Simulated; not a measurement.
A sound run on ZrRh (Pm-3m), total moment held at 0.7 μB (DFT, PBE, PAW with the program's default frozen-core files, scalar-relativistic):

```yaml
crystal:
  lattice:
    - [3.255, 0.0, 0.0]
    - [0.0, 3.255, 0.0]
    - [0.0, 0.0, 3.255]
  atoms:
    - { symbol: Zr, position: [0.5, 0.5, 0.5], spin: 0.35 }
    - { symbol: Rh, position: [0.0, 0.0, 0.0], spin: 0.35 }
magnetization:
  spin_polarized: true
  initial_magnetization: 0.7
  spin_locking: { lock_magnetization: hard }
kpoints:
  mp_grid: { grid: [10, 10, 10] }
scf:
  occupations: { method: fermi_dirac, width: 0.1 }
  lower_state_search: "off"
hamiltonian:
  xc: pbe
  pseudopotentials: { kind: paw }
output:
  forces: true
  stress: true
  eigenvalues: true
  write_density: true
  write_potential: true
  elf: true
  volumetric_format: npy
```

It converged in 11 iterations. Site moments (μB): Zr1 0.21, Rh2 0.34. Cell moment 0.70 μB. Pressure 7.18 GPa.

The input is then changed, output keys apart:

```diff
-    - { symbol: Zr, position: [0.5, 0.5, 0.5], spin: 0.35 }
+    - { symbol: Zr, position: [0.5, 0.5, 0.5], spin: 2.0 }
-magnetization:
-  spin_polarized: true
-  initial_magnetization: 0.7
-  spin_locking: { lock_magnetization: hard }
+  max_iter: 60
```

Question: What happens?

Answer: The program refused the input. The fault put in on purpose is a moment without spin polarisation; the log may name another complaint first.
```
Error: inconsistent input (magnetization.spin_polarized): false but per-atom `spin:`, `per_species`, `initial_magnetization`, `magnetic_field`, or `spin_locking` is set
```
